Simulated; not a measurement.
MgCr2O4 — electric field gradients

The cell is a computed structure from the Materials Project (it need not be an observed phase).

Space group Fd-3m:1 (No. 227); a = 8.3601 Å.

```
site  Wyckoff  site symmetry       x       y       z
  Mg       8b           -43m  0.0000  0.0000  0.5000
  Cr      16c           .-3m  0.3750  0.3750  0.1250
   O      32e            .3m  0.6136  0.3864  0.1136
```

One atom of each set is listed; the run and its k-mesh use a cell of 14 atoms with edges of 5.91, 5.91, 5.91 Å.

Level of theory: DFT, PBE, plane waves and PAW, scalar-relativistic, collinear spin, 420 eV cutoff, Γ-centred 4×4×4 k-points, Fermi–Dirac smearing 0.02 eV. Start moments as typed (μB): 3 on each Cr, none on the rest.

Conventions: |V_zz| ≥ |V_yy| ≥ |V_xx|, η = (V_xx − V_yy)/V_zz, C_Q = eQV_zz/h.

²⁵Mg: I = 5/2, Q = 199.4 mb; 53Cr: I = 3/2, Q = -150.0 mb; 17O: I = 5/2, Q = -25.58 mb. Q values from Pyykkö, Mol. Phys. 116, 1328 (2018).

(1) Give the quadrupolar parameters of the distinct sites.

Results:

(1) 

| site | atoms | first shell | V_xx, V_yy, V_zz (10²¹ V/m²) | η | C_Q (MHz) |
| --- | --- | --- | --- | --- | --- |
| Mg | 2 | 4 O at 1.98 Å | 0.00, 0.00, 0.00 | – | 0 |
| Cr | 4 | 6 O at 2.00 Å | 0.79, 0.79, -1.57 | 0.00 | 5.71 |
| O | 8 | 1 Mg at 1.98 Å, 3 Cr at 2.00 Å | 0.41, 0.41, -0.81 | 0.00 | 0.504 |

An axis of threefold or higher order runs through Cr and O, so V_zz lies along it and η is zero. Mg sits on a cubic site, where every gradient vanishes.

Runs of this kind can end above the lowest electronic state. With a gap of 1.0 eV on this mesh, small gradients can still move by 0.1 × 10²¹ V/m² or more as the k-mesh gets denser. Measured MgCr2O4 orders antiferromagnetically, but in this run all moments are parallel, as the start or the cell imposes: fields and spin densities carried over to other atoms belong to this order alone, and gaps, moments and gradients can differ too.

Hardware: 1 thread of Arm Neoverse V2 (aarch64; 8 cores open to the job, memory cap 2.5 GiB, no GPU), a shared host with a load of 0.9 a core. Wall time 27 s, CPU time 27 s, peak memory 0.59 GiB.
